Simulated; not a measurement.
# How much do the gradients of Cs₂HgBr₄ depend on the method?

Cell: an entry of the Crystallography Open Database (COD) whose atoms were relaxed with PBE, the cell held.

Space group P2_1/c (No. 14); a = 7.8730, b = 10.2310, c = 15.9800 Å, β = 119.52°.

| site | Wyckoff | site symmetry | x | y | z |
| --- | --- | --- | --- | --- | --- |
| Cs1 | 4e | 1 | 0.6269 | 0.8893 | 0.8922 |
| Cs5 | 4e | 1 | 0.0571 | 0.0110 | 0.3292 |
| Hg | 4e | 1 | 0.3288 | 0.7804 | 0.5755 |
| Br13 | 4e | 1 | 0.3217 | 0.0353 | 0.5877 |
| Br17 | 4e | 1 | 0.1017 | 0.6653 | 0.4077 |
| Br21 | 4e | 1 | 0.6784 | 0.6799 | 0.6290 |
| Br25 | 4e | 1 | 0.2216 | 0.6912 | 0.6992 |

One atom of each set is listed.

First run. Method: Kohn–Sham DFT, PBE, plane waves and PAW, scalar-relativistic, 420 eV cutoff, Γ-centred 4×3×2 k-points, Fermi–Dirac smearing 0.02 eV.

```csv
site,V_zz (10²¹ V/m²),η
Cs1,1.32,0.34
Cs5,3.33,0.99
Hg,-5.69,0.22
Br13,34.9,0.07
Br17,31.2,0.02
Br21,29.7,0.05
Br25,29.3,0.16
```

Second run. The same atoms and settings, except that the functional is r2SCAN and the cutoff is 500 eV.

Problem. What does the second run give?

Solution. 

| site | V_zz | η | change of V_zz |
| --- | --- | --- | --- |
| Cs1 | 1.59 | 0.29 | +0.27 |
| Cs5 | 3.77 | 0.97 | +0.44 |
| Hg | -6.41 | 0.21 | -0.72 |
| Br13 | 33.3 | 0.07 | -1.56 |
| Br17 | 30.0 | 0.03 | -1.27 |
| Br21 | 28.4 | 0.03 | -1.25 |
| Br25 | 28.2 | 0.17 | -1.16 |

The largest change of V_zz is on Br13, from 34.9 to 33.3. In per cent, |V_zz| changes by +13 to +21 on Cs, +13 on Hg, -4 on Br (all sites that start above 0.5).

Spin–orbit coupling is left out, which by the program's warning shifts gradients at and beside heavy atoms such as Hg by some per cent, and by up to a factor of two.

Time and hardware: of two timed runs behind this (inputs of 28 atoms), the shorter needed 1.8 min of wall time and the longer 3.8 min, on 4 threads of Arm Neoverse V2. Launch command: `dft run input.yaml --threads 4 --pin off --max-ram 8192MiB --backend cpu --events-out ev --progress --plain --runs-dir out`. The hosts were shared, so the times are rough. The program was a development build.
